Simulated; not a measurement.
**Equation of state of Fe**

```cif
data_structure
_symmetry_space_group_name_H-M 'P-1'
_symmetry_Int_Tables_number 2
_cell_length_a 2.4154
_cell_length_b 2.6470
_cell_length_c 4.2731
_cell_angle_alpha 89.958
_cell_angle_beta 89.903
_cell_angle_gamma 63.011
_cell_volume 24.34
loop_
_atom_site_label
_atom_site_type_symbol
_atom_site_symmetry_multiplicity
_atom_site_Wyckoff_symbol
_atom_site_fract_x
_atom_site_fract_y
_atom_site_fract_z
_atom_site_occupancy
Fe1 Fe 2 i 0.86300 0.77052 0.75000 1
```

The runs use the primitive cell with vectors (2.415, 0.000, 0.000), (1.201, 2.359, 0.000), (0.007, 0.000, 4.273) Å, to which the k mesh refers.

Symmetry: P-1, No. 2, triclinic system. The conventional cell has a = 2.415 Å, b = 2.647 Å, c = 4.273 Å, α = 89.96°, β = 89.90°, γ = 63.01°. Fe (site symmetry 1) is surrounded by 12 Fe at 2.42 to 2.69 Å.

The cell is the one relaxed in the Materials Project (mp-1271198), not relaxed further here; entries there can be hypothetical.

Other magnetic orders may lie lower; this is the state that the run reached.

These are results of DFT, PBE, PAW with the program's default frozen-core files, scalar-relativistic, not measurements.

For PAW: a Γ-centred 19×17×10 k mesh, Fermi–Dirac smearing of 0.05 eV, cutoff 420 eV, spin-polarised from start moments Fe1 3, Fe2 3 μB. Plane-wave (PAW) pressures include the program's estimate of the Pulay term.

The cell above is scaled evenly, with fractional coordinates and shape held.

```csv
V/V(cell),V (Å³/atom),"P, PAW (GPa)","moment, PAW (μB)","free energy over the lowest listed, PAW (meV/atom)"
0.9400,11.442,6.21,4.72,8.9
0.9600,11.685,2.85,4.84,2.1
0.9800,11.929,0.04,4.97,0.0
0.9900,12.050,?,5.03,0.5
1.0000,12.172,-2.48,5.09,1.9
1.0100,12.294,-3.71,5.14,4.2
1.0200,12.415,?,5.18,7.5
1.0400,12.659,-7.48,5.24,17.0
1.0600,12.902,-9.87,5.28,30.2
```

(1) What belongs in the row "1.0200", column "P, PAW (GPa)"?

(2) What belongs in the row "0.9900", column "P, PAW (GPa)"?

(3) What do Birch–Murnaghan fits to the pressures give?

Results:

(1) -4.95.

(2) -1.24.

(3) PAW: V0 = 11.94 Å³/atom, B0 = 136 GPa, B0′ = 1.8.

Run times: 9 timed runs behind this (inputs of 2 atoms) took 60 to 98 s of wall time each (median 71 s), on one thread of Intel Xeon 6975P-C (Granite Rapids). Launch command: `dft run input.yaml --threads 1 --pin off --max-ram 3072MiB --backend cpu --events-out ev --progress --plain --runs-dir out`. The hosts were shared, and the program was a development build.
